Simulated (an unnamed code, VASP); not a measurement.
**GePt: VASP beside the unnamed code**

```
CELL_PARAMETERS angstrom
2.90407 0.00000 0.00000
0.00000 2.90407 0.00000
0.00000 0.00000 2.90407
ATOMIC_POSITIONS crystal
Ge 0.00000 0.00000 0.00000
Pt 0.50000 0.50000 0.50000
```

Alike in both runs: task relaxation of cell and atoms; functional r2SCAN; k mesh 8 × 8 × 8; occupations gaussian, width 0.1 eV; no spin polarisation.

```csv
,VASP,unnamed code
version,VASP 6.6.1,unnamed code
potentials or method,"VASP PAW PBE potentials, release 64 (Ge_d, Pt)","scalar-relativistic, plane waves, PAW"
plane-wave cutoff (eV),600,500
valence electrons in the cell,24,32
```

The unnamed code gave:

| Property | Result |
| --- | --- |
| gap on the k mesh at the Fermi level, each at its own relaxed structure (eV) | none |
| relaxed volume (Å³/atom) | 15.74 |
| relaxed cell length with the largest relative difference (Å) | 3.158 |
| energy change over the relaxation (meV/atom) | -650 |

Estimate VASP's values.

gap on the k mesh at the Fermi level, each at its own relaxed structure (eV): none; relaxed volume (Å³/atom): 15.73; relaxed cell length with the largest relative difference (Å): 3.157; energy change over the relaxation (meV/atom): -660.

A gap of «none» marks a metal or a gap that the smearing closes. The two sets of potentials don't hold the same shells in valence.

Caveats: the volume moved by over 15 % (VASP); the PAW data sets were made with another functional, which shifts forces and pressure a little (VASP). Zero-point motion and thermal expansion aren't in these numbers. The runs have no spin-orbit coupling, so splittings on Pt are missing.
